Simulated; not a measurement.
BaZn: strain energy, fitted

BaZn, Pm-3m, a = 3.991 Å. The structure is a Materials Project entry; whether it is the stable form wasn't checked. The program: PBEsol, PAW, 420 eV, Γ-centred 10×10×10 mesh on 2 atoms, Gaussian smearing 0.10 eV; no spin polarisation. Series: biaxial strain in the a-b plane, c and atoms relaxed; x is the strain in per cent. y is the free energy over the unstrained cell, V0 = 31.778 Å³/atom.

```
x (%) y (meV/atom)
 -3.0          9.21
 -2.0          4.06
 -1.0             ?
  0.0          0.00
  1.0          1.02
  2.0          4.00
  3.0          8.87
```

**Question.** Fit y = c2 x² + c3 x³ to the other rows, turn c2 into a modulus, and predict the missing energy.

**Answer.** Least squares on the rows shown. y = 1.005 x² − 0.006078 x³. In eV per unit strain² c2 is 10.05; M is the biaxial modulus (E = M V0 ε²): 10.05 × 160.2 / (31.778) = 51 GPa. At x = -1.0 the fit asked for gives 1.01 meV/atom. The run gave 1.00 meV/atom, so the fit is 0.01 meV/atom too high, within the rms miss on the fitted rows (0.02 meV/atom).

Wall time of the runs with 2 atoms in the input, where recorded: PBEsol single point, 3.4 s; PBEsol cell relaxation (6 runs), 8.7 to 16 s each. They ran on one thread (processor not recorded). This isn't a like-for-like benchmark. The program was a development build.
